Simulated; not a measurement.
# InP (P6_3mc): a series of runs, part 2 of 2

## Step 3: Band structure, LDA

input.yaml reads:

```yaml
crystal:
  lattice:
    - [4.1681106533, 0.0, 0.0]
    - [-2.0840553266, 3.6096897115, 0.0]
    - [0.0, 0.0, 6.83999007]
  atoms:
    - { symbol: In, position: [0.3333333333, 0.6666666667, 0.00019625] }
    - { symbol: In, position: [0.6666666667, 0.3333333333, 0.50019625] }
    - { symbol: P, position: [0.3333333333, 0.6666666667, 0.37480475] }
    - { symbol: P, position: [0.6666666667, 0.3333333333, 0.87480475] }
hamiltonian:
  xc: lda
  pseudopotentials: { kind: paw }
kpoints:
  mp_grid: { grid: [7, 7, 4] }
  band_path:
    path:
      - [[0.0, 0.0, 0.0], [0.5, 0.0, 0.0], [0.3333333333, 0.3333333333, 0.0], [0.0, 0.0, 0.0], [0.0, 0.0, 0.5], [0.5, 0.0, 0.5], [0.3333333333, 0.3333333333, 0.5], [0.0, 0.0, 0.5]]
      - [[0.5, 0.0, 0.5], [0.5, 0.0, 0.0]]
      - [[0.3333333333, 0.3333333333, 0.0], [0.3333333333, 0.3333333333, 0.5]]
    npoints: 14
scf:
  occupations: { method: fermi_dirac, width: 0.05 }
  n_extra_bands: 10
output:
  forces: true
  stress: true
  eigenvalues: true
  fatbands: false
```

Potentials or basis: built-in PAW.

Started as:

```bash
$ dft run input.yaml --threads 2 --pin off --max-ram 5632MiB --backend cpu --events-out ev --progress --plain --runs-dir out
```

Run time: 14 s. Hardware: 2 threads of Intel Xeon at 2.70GHz, shared host; peak memory 0.46 GiB.

It converged, with:

```
Free energy             : -12367.0436 eV
Pressure                : -2.6 GPa
Largest force           : 0.005 eV/Å
Band gap on the k mesh  : 0.42 eV, direct
Band gap along the path : 0.42 eV, direct
```

Forces in eV/Å, atoms in the order of the input:
```
In   0.000  0.000 -0.005
In   0.000  0.000 -0.005
P    0.000  0.000  0.005
P    0.000  0.000  0.005
```

Levels at the corners of the path, in eV from the valence-band top:
```tsv
point	band 15	band 16	band 17	band 18	band 19	band 20	band 21	band 22
Γ	-1.02	-0.11	0.00	0.00	0.42	1.00	3.82	3.82
M	-3.48	-2.31	-1.96	-1.00	1.69	2.35	3.55	4.66
K	-3.88	-2.54	-2.54	-2.31	2.47	4.11	4.11	6.13
Γ	-1.02	-0.11	0.00	0.00	0.42	1.00	3.82	3.82
A	-0.56	-0.56	-0.56	-0.56	1.57	1.57	4.43	4.43
L	-1.81	-1.81	-1.75	-1.75	1.58	1.58	3.18	3.18
H	-3.23	-3.23	-1.45	-1.45	2.36	2.36	4.52	4.52
A	-0.56	-0.56	-0.56	-0.56	1.57	1.57	4.43	4.43
L	-1.81	-1.81	-1.75	-1.75	1.58	1.58	3.18	3.18
M	-3.48	-2.31	-1.96	-1.00	1.69	2.35	3.55	4.66
K	-3.88	-2.54	-2.54	-2.31	2.47	4.11	4.11	6.13
H	-3.23	-3.23	-1.45	-1.45	2.36	2.36	4.52	4.52
```

Caveat: spin-orbit coupling is left out, which moves the levels of the heavy elements; the PAW data sets come from PBE, with cores solved anew for the run's functional, which leaves a small shift of forces and pressure.

## Step 4: Band structure, r2SCAN, spin-orbit coupling, no magnetisation

input.yaml, as its differences from that of step 3:

```diff
@@ -11,6 +11,9 @@
 hamiltonian:
-  xc: lda
-  pseudopotentials: { kind: paw }
+  xc: r2scan
+  pseudopotentials: { kind: paw_fr }
+magnetization:
+  noncollinear: true
+  spin_orbit: true
 kpoints:
-  mp_grid: { grid: [7, 7, 4] }
+  mp_grid: { grid: [5, 5, 3] }
   band_path:
@@ -28,2 +31,2 @@
   eigenvalues: true
-  fatbands: false
+  fatbands: true
```

Started as:

```bash
$ dft run input.yaml --threads 2 --pin off --max-ram 5632MiB --backend cpu --events-out ev --progress --plain --runs-dir out
```

Wall time 2.1 min (2 threads of Intel Xeon at 2.70GHz, shared host); peak memory 1.2 GiB.

The run converged. Its results:

| Property | Result |
| --- | --- |
| Free energy | -12723.7042 eV |
| Pressure | 0.0 GPa |
| Largest force | 0.008 eV/Å |
| Band gap on the k mesh | 1.08 eV, direct |
| Band gap along the path | 1.08 eV, direct |

Forces on the atoms (eV/Å):
```
In   0.000  0.000  0.008
In   0.000  0.000  0.008
P    0.000  0.000 -0.008
P    0.000  0.000 -0.008
```

Stress tensor (GPa, compression positive):
```
 0.07  0.00  0.00
 0.00  0.07  0.00
 0.00  0.00 -0.02
```

Levels at the corners of the path, in eV from the valence-band top:
| point | band 32 | band 33 | band 34 | band 35 | band 36 | band 37 | band 38 | band 39 | band 40 | band 41 |
| --- | --- | --- | --- | --- | --- | --- | --- | --- | --- | --- |
| Γ | -0.16 | -0.04 | -0.04 | 0.00 | 0.00 | 1.08 | 1.08 | 1.52 | 1.52 | 4.01 |
| M | -2.40 | -1.99 | -1.99 | -1.05 | -1.05 | 2.08 | 2.08 | 2.85 | 2.85 | 3.89 |
| K | -2.60 | -2.60 | -2.56 | -2.36 | -2.36 | 2.79 | 2.79 | 4.58 | 4.62 | 4.62 |
| Γ | -0.16 | -0.04 | -0.04 | 0.00 | 0.00 | 1.08 | 1.08 | 1.52 | 1.52 | 4.01 |
| A | -0.65 | -0.56 | -0.56 | -0.56 | -0.56 | 2.11 | 2.11 | 2.11 | 2.11 | 4.73 |
| L | -1.89 | -1.79 | -1.79 | -1.79 | -1.79 | 2.02 | 2.02 | 2.02 | 2.02 | 3.59 |
| H | -3.26 | -1.52 | -1.52 | -1.50 | -1.50 | 2.81 | 2.81 | 2.85 | 2.85 | 4.88 |
| A | -0.65 | -0.56 | -0.56 | -0.56 | -0.56 | 2.11 | 2.11 | 2.11 | 2.11 | 4.73 |
| L | -1.89 | -1.79 | -1.79 | -1.79 | -1.79 | 2.02 | 2.02 | 2.02 | 2.02 | 3.59 |
| M | -2.40 | -1.99 | -1.99 | -1.05 | -1.05 | 2.08 | 2.08 | 2.85 | 2.85 | 3.89 |
| K | -2.60 | -2.60 | -2.56 | -2.36 | -2.36 | 2.79 | 2.79 | 4.58 | 4.62 | 4.62 |
| H | -3.26 | -1.52 | -1.52 | -1.50 | -1.50 | 2.81 | 2.81 | 2.85 | 2.85 | 4.88 |

Caveat: the PAW data sets come from PBE, with cores solved anew for the run's functional, which leaves a small shift of forces and pressure.

## Step 5: Band structure, r2SCAN

input.yaml, as its differences from that of step 4:

```diff
@@ -12,8 +12,5 @@
   xc: r2scan
-  pseudopotentials: { kind: paw_fr }
-magnetization:
-  noncollinear: true
-  spin_orbit: true
+  pseudopotentials: { kind: paw }
 kpoints:
-  mp_grid: { grid: [5, 5, 3] }
+  mp_grid: { grid: [7, 7, 4] }
   band_path:
@@ -31,2 +28,2 @@
   eigenvalues: true
-  fatbands: true
+  fatbands: false
```

Potentials or basis: built-in PAW.

Started as:

```bash
$ dft run input.yaml --threads 2 --pin off --max-ram 5632MiB --backend cpu --events-out ev --progress --plain --runs-dir out
```

Standard output:

```text
Warning: RAYON_NUM_THREADS=2 ignored (pool sized by the plan → 2); use --threads N
scf.n_extra_bands = 10 over 18 filled bands (N_el = 36.0): the run solves 28 bands
Engine: dft, x86_64-unknown-linux-gnu
Pseudopotentials: kind: paw
Pseudopotential: In, paw, valence charge 13, recommended cutoff 500 eV (meta_gga), In.paw
Pseudopotential: P, paw, valence charge 5, recommended cutoff 500 eV (meta_gga), P.paw
Functional definition: r2SCAN
  parameter k0 = 0.174
  parameter k1 = 0.065
[... 54 lines left out ...]
  atom   1  In    -0.00000000    -0.00000000     0.00180242
  atom   2  In     0.00000000     0.00000000     0.00180242
  atom   3  P      0.00000000    -0.00000000    -0.00180759
  atom   4  P      0.00000000     0.00000000    -0.00180759
  max |Σ_I F_I| component: 1.03e-5 eV/Å
--- Stress (GPa, compression-positive) ---
        0.075845       0.000000       0.000000
        0.000000       0.075845       0.000000
        0.000000       0.000000       0.100616
  P = ⅓ Tr σ = 0.0841 GPa (0.841 kbar)
--- Band table (eV; the first three rows and the last of 24) ---
  k-point 0: bands = ["-8.2476", "-8.1249", "-8.1181", "-8.1181", "-8.0946", "-8.0946", "-7.9841", "-7.9841", "-7.9516", "-7.9516", "-5.3117", "-3.5770", "0.7737", "5.5456", "5.5456", "6.4803", "6.5859", "6.5859", "7.6931", "8.1354", "10.8655", "10.8655", "11.1742", "12.4179", "12.4179", "14.7009", "14.7385", "14.7385"]
  k-point 1: bands = ["-8.2303", "-8.1437", "-8.1153", "-8.1153", "-8.0987", "-8.0987", "-7.9787", "-7.9787", "-7.9557", "-7.9557", "-5.1315", "-3.9554", "1.4755", "5.0007", "5.6753", "5.6753", "6.4048", "6.4048", "8.3012", "8.7249", "11.0240", "11.0240", "11.0579", "12.0769", "12.0769", "13.8330", "15.2443", "15.2443"]
  k-point 2: bands = ["-8.1877", "-8.1877", "-8.1077", "-8.1077", "-8.1077", "-8.1077", "-7.9666", "-7.9666", "-7.9666", "-7.9666", "-4.6273", "-4.6273", "3.0800", "3.0800", "6.0152", "6.0152", "6.0152", "6.0152", "8.7283", "8.7283", "11.4726", "11.4726", "11.4726", "11.4726", "12.1736", "12.1736", "15.9370", "15.9370"]
  k-point 23: bands = ["-8.2707", "-8.2707", "-8.0633", "-8.0633", "-8.0564", "-8.0564", "-7.9775", "-7.9775", "-7.9634", "-7.9634", "-3.1343", "-3.1343", "0.9363", "0.9363", "3.4830", "3.4830", "5.0571", "5.0571", "9.4620", "9.4620", "11.5806", "11.5806", "12.3857", "12.3857", "13.7788", "13.7788", "15.9025", "15.9025"]
```

Wall time 19 s (2 threads of Intel Xeon at 2.70GHz, shared host); peak memory 0.65 GiB.

What came out:

| Quantity | Value |
| --- | --- |
| Free energy | -12743.4555 eV |
| Pressure | 0.1 GPa |
| Band gap on the k mesh | 1.11 eV, direct |
| Band gap along the path | 1.11 eV, direct |

Levels at the corners of the path, in eV from the valence-band top:
| point | band 16 | band 17 | band 18 | band 19 | band 20 | band 21 |
| --- | --- | --- | --- | --- | --- | --- |
| Γ | -0.11 | 0.00 | 0.00 | 1.11 | 1.55 | 4.28 |
| M | -2.36 | -1.96 | -1.02 | 2.11 | 2.88 | 3.92 |
| K | -2.57 | -2.57 | -2.34 | 2.83 | 4.63 | 4.63 |
| Γ | -0.11 | 0.00 | 0.00 | 1.11 | 1.55 | 4.28 |
| A | -0.57 | -0.57 | -0.57 | 2.14 | 2.14 | 4.89 |
| L | -1.83 | -1.78 | -1.78 | 2.05 | 2.05 | 3.62 |
| H | -3.28 | -1.48 | -1.48 | 2.87 | 2.87 | 4.95 |
| A | -0.57 | -0.57 | -0.57 | 2.14 | 2.14 | 4.89 |
| L | -1.83 | -1.78 | -1.78 | 2.05 | 2.05 | 3.62 |
| M | -2.36 | -1.96 | -1.02 | 2.11 | 2.88 | 3.92 |
| K | -2.57 | -2.57 | -2.34 | 2.83 | 4.63 | 4.63 |
| H | -3.28 | -1.48 | -1.48 | 2.87 | 2.87 | 4.95 |

Caveat: spin-orbit coupling is left out, which moves the levels of the heavy elements; the PAW data sets come from PBE, with cores solved anew for the run's functional, which leaves a small shift of forces and pressure. r2SCAN opens gaps a little over a GGA but as a rule still falls short of measured ones.

## Step 6: Overview

```tsv
level	spin	k mesh	cutoff (eV)	gap on the mesh (eV)	pressure (GPa)	largest force (eV/Å)
PBE	SOC, no magnetisation	5 × 5 × 3	420	0.63	1.7	0.01
LDA	off	7 × 7 × 4	420	0.42	-2.6	-
r2SCAN	SOC, no magnetisation	5 × 5 × 3	500	1.08	0.0	0.01
r2SCAN	off	7 × 7 × 4	500	1.11	0.1	-
```

Alike in all rows: task band structure; potentials or basis built-in PAW; cell as given; smearing fermi-dirac 0.05 eV.

The pressure there spans -2.6 GPa (LDA) to 1.7 GPa (PBE); a positive pressure means that this level wants a larger cell, a negative one a smaller.

Caveats: the PAW data sets come from PBE, with cores solved anew for the run's functional, which leaves a small shift of forces and pressure (some runs); spin-orbit coupling is left out, which moves the levels of the heavy elements (some runs).

Absolute energies hang on the potentials; compare differences alone.
